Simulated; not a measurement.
## GdCu₂Si₂: relaxation

The input file (plane waves):

```yaml
crystal:
  lattice:
    - [-1.9558497, 1.9558497, 4.98337737]
    - [1.9558497, -1.9558497, 4.98337737]
    - [1.9558497, 1.9558497, -4.98337737]
  atoms:
    - { symbol: Cu, position: [0.75, 0.25, 0.5] }
    - { symbol: Cu, position: [0.25, 0.75, 0.5] }
    - { symbol: Si, position: [0.368, 0.368, 0.0] }
    - { symbol: Si, position: [0.632, 0.632, 0.0] }
    - { symbol: Gd, position: [0.0, 0.0, 0.0] }
  symmetry: { detect: false, time_reversal: true }
kpoints:
  mp_grid: { grid: [6, 6, 6], shift: [0, 0, 0] }
magnetization:
  spin_polarized: true
scf:
  occupations: { method: fermi_dirac, width: 0.0422 }
  lower_state_search: "off"
hamiltonian:
  pseudopotentials: { kind: paw }
  xc: pbe
basis:
  ecutwfc: 420
  fft_grid_basis: typed
relax:
  max_steps: 40
  cell: { p_target: 5.0 }
output:
  forces: true
  stress: true
  eigenvalues: true
  bader: true
  populations: true
  elf: true
  write_potential: true
  volumetric_format: npy
  dos:
    e_range: [-12, 8]
    de: 0.05
    projected: { site_lists: { Cu: [Cu], Gd: [Gd], Si: [Si] } }
checkpoint:
  read: saved_state
```

The command:

```bash
dft run input.yaml --threads 2 --pin off --max-ram 4096MiB --backend cpu --events-out ev --progress --plain --runs-dir out
```

Origin of the cell: a database entry, scaled a little.

The saved state is a converged single point of the same cell, with its larger moments on Gd5 up.

The program first moved the atoms by about 0.01 Å at random, to leave a saddle point that the symmetry would hold.

Steps («new basis» is an SCF on plane waves selected anew at the same cell):

```json
{"step": "1", "ΔH (meV/atom)": "0.0", "max force component (eV/Å)": "2.286", "P (GPa)": "8.84", "volume (Å³)": "76.25", "SCF iterations": "9", "step was": "accepted"}
{"step": "2", "ΔH (meV/atom)": "-59.3", "max force component (eV/Å)": "0.517", "P (GPa)": "11.17", "volume (Å³)": "74.04", "SCF iterations": "10", "step was": "accepted"}
{"step": "3", "ΔH (meV/atom)": "-73.7", "max force component (eV/Å)": "0.114", "P (GPa)": "3.67", "volume (Å³)": "77.84", "SCF iterations": "10", "step was": "accepted"}
{"step": "4", "ΔH (meV/atom)": "-74.6", "max force component (eV/Å)": "0.073", "P (GPa)": "4.90", "volume (Å³)": "77.10", "SCF iterations": "10", "step was": "accepted"}
{"step": "5", "ΔH (meV/atom)": "-74.8", "max force component (eV/Å)": "0.002", "P (GPa)": "5.00", "volume (Å³)": "77.05", "SCF iterations": "7", "step was": "accepted"}
{"step": "6", "ΔH (meV/atom)": "-74.8", "max force component (eV/Å)": "0.002", "P (GPa)": "5.00", "volume (Å³)": "77.05", "SCF iterations": "8", "step was": "new basis"}
```

Before:

Space group I4/mmm (No. 139); the run's cell has a = 5.700 Å, b = 5.700 Å, c = 5.700 Å, α = 139.86°, β = 139.86°, γ = 58.06°. Shortest distances: Cu–Si 2.28 Å, Si–Si 2.63 Å, Cu–Cu 2.77 Å, Gd–Si 3.06 Å, Cu–Gd 3.17 Å.

After:

Space group I4/mmm (No. 139); the run's cell has a = 5.650 Å, b = 5.650 Å, c = 5.650 Å, α = 138.94°, β = 138.94°, γ = 59.46°. Shortest distances: Si–Si 2.34 Å, Cu–Si 2.36 Å, Cu–Cu 2.80 Å, Gd–Si 3.04 Å, Cu–Gd 3.15 Å.

```
CELL_PARAMETERS angstrom
-1.98140 1.98120 4.90631
1.98139 -1.98155 4.90644
1.98143 1.98157 -4.90645
ATOMIC_POSITIONS crystal
Cu 0.75128 0.25070 0.50117
Cu 0.25136 0.75071 0.50125
Si 0.38206 0.38147 0.00118
Si 0.62056 0.61993 0.00122
Gd 0.00132 0.00068 0.00119
```

- Enthalpy lowered by: 74.8 meV/atom
- Volume change: 1.04 %
- Final pressure: 5.00 GPa
- Relaxation steps listed: 6
- Site moments at the end (small spheres, which read low): Gd5 +7.0 μB
- Total moment: 6.99 μB

Caveats: f shells without a U or exact exchange are poorly placed; no spin-orbit coupling, though heavy elements are present; the database entry stands far from equilibrium and may be faulty; the displaced walk ended near the symmetry of the start; the k mesh is coarse if the cell is a metal; the magnetic state was chosen at the start cell and may not be the lowest after relaxing; the program displaced the start to leave a saddle point.

Time: 8 min on 2 threads of Arm Neoverse V1, with other jobs on the host, peak memory 0.79 GiB, from a saved density.
